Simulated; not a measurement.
**Convergence of Al₃Ru₂ with the occupation rule**

All numbers below come from DFT PBE, scalar-relativistic, plane waves, PAW.

```xyz
5
Lattice="-1.5389 1.5389 7.1431 1.5389 -1.5389 7.1431 1.5389 1.5389 -7.1431" Properties=species:S:1:pos:R:3 pbc="T T T"
Al    0.0000    0.0000    0.0000
Al    0.0000    0.0000   11.5173
Al    0.0000    0.0000    2.7689
Ru    0.0000    0.0000    8.6556
Ru    0.0000    0.0000    5.6306
```

* plane-wave cutoff: 420 eV
* Γ-centred k-mesh: 16×16×16
* spin treatment: unpolarised

The atoms are held and the occupation rule is swept. Energies are extrapolated to zero smearing and count from the reference run, 16×16×16 Γ-centred mesh, Gaussian smearing 0.1 eV. The cell isn't necessarily relaxed at this level. Pressure is positive in compression.

```tsv
rule, width (eV)	ΔE (meV/atom)	ΔF, free energy (meV/atom)	P (GPa)	largest change of a force component (eV/Å)
Gaussian 0.1	?	?	?	?
Gaussian 0.02	0.08	0.66	3.96	0.007
Gaussian 0.2	0.06	-1.81	4.00	0.013
Gaussian 0.3	0.56	-5.13	4.07	0.033
Fermi–Dirac 0.1	0.38	-3.63	4.04	0.024
Methfessel–Paxton 0.02	?	?	?	?
Methfessel–Paxton 0.2	?	?	?	?
cold 0.01	0.08	0.69	3.96	0.008
cold 0.1	-0.03	0.57	3.96	0.007
cold 0.2	?	?	?	?
cold 0.3	-0.17	4.26	3.82	0.048
cold 0.5	2.31	15.4	3.59	0.039
tetrahedron	0.34	0.95	3.97	0.006
```

Question: Fill in the withheld rows.

Answer: The withheld rows:

```
      rule, width (eV)  ΔE (meV/atom)  ΔF, free energy (meV/atom) P (GPa) largest change of a force component (eV/Å)
          Gaussian 0.1           0.00                        0.00     3.97                                       0.000
Methfessel–Paxton 0.02           0.08                        0.69     3.96                                       0.008
 Methfessel–Paxton 0.2          -0.09                        0.71     3.95                                       0.007
              cold 0.2          -0.48                        1.35     3.91                                       0.030
```

Time and hardware: 13 timed runs behind this (PBE single point; inputs of 5 atoms) took 22 to 36 s of wall time each (median 26 s), on one thread of Arm Neoverse V1 or Intel Xeon at 2.7 GHz. Launch command: `dft run input.yaml --threads 1 --pin off --max-ram 2560MiB --backend cpu --events-out ev --progress --plain --runs-dir out`. The hosts were shared, and the program was a development build.
